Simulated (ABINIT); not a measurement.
Runs of ABINIT 10.8.3 (patched build) on CrB2. The structure is hexagonal, space group P6/mmm (No. 191). The conventional cell has a = 2.970 Å, b = 2.970 Å, c = 3.070 Å, α = 90.00°, β = 90.00°, γ = 120.00°. Cr (site symmetry 6/mmm) is surrounded by 12 B at 2.30 Å. B (site symmetry -6m2) is surrounded by 3 B at 1.71 Å. 

```tsv
level	gap on the mesh (eV)	pressure (GPa)	moment (μB)	relaxed volume (Å³/atom)
PBE+D3	none	0.0	1.27	(a)
PBE	none	0.0	1.30	7.69
PBE+D3(BJ)	none	0.0	1.27	7.49
PBE+D2	none	0.0	(b)	7.48
```

Alike in all rows: task relaxation of cell and atoms; potentials or basis JTH PAW PBE v2.0; spin collinear, ferromagnetic start; cell relaxed; k mesh 6 × 6 × 5; cutoff (eV) 626; smearing fermi-dirac 0.05 eV; the mesh is coarse, so values aren't converged.

Problem. Estimate the missing entries.

Solution. (a) 7.50; (b) 1.28.

Caveats: all runs use coarse meshes; a cell with one magnetic atom can't hold antiferromagnetic order, which such compounds often take; the atomic spheres overlap; pairwise dispersion overbinds metals, which lowers pressure and volume (some runs).

A gap of «none» marks a metal or a gap under the smearing width.

Wall-clock times with 3 atoms in the input: PBE cell relaxation, 2.5 min; PBE+D3 cell relaxation, 2.7 min; PBE+D2 cell relaxation, 2.7 min; PBE+D3(BJ) cell relaxation, 2.7 min. They ran on one thread of Arm Neoverse V2. Launch command: `abinit run.abi > log 2>&1`. This isn't a like-for-like benchmark. The hosts were shared, so the times are rough.
